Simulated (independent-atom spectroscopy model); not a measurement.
Calculated core-loss signals from Born partial cross sections, each subshell integrated from its own tabulated edge; fine structure, white lines and giant resonances are missing. The tabulated P 2p energy lies about 5 eV above that of elemental phosphorus, near the values of phosphates. Listed are K, p, d and f edges from 35 to 3200 eV; where a pair is split by more than 0.35 of the window only the lower edge is given, and overlap of windows is ignored. Conditions: 200 keV beam, collection semi-angle 10 mrad, window 100 eV.

**Question.** Every element of the compound shows at least one peak. Which elements are present, and in what ratio?

```
edge (eV)  relative intensity
      135               100.0
      295                41.1
     2146               0.057
```

In this model the signal per atom, relative to the largest, is 1.00 for the peak at 135, 0.308 for the peak at 295.

**Answer.** K₄P₃. Assignments: 135 P L2,3, 295 K L2,3, 2146 P K. Intensity over signal per atom gives P 100.0/1.00 ≈ 100, K 41.1/0.308 ≈ 130, in the ratio 3 : 4.
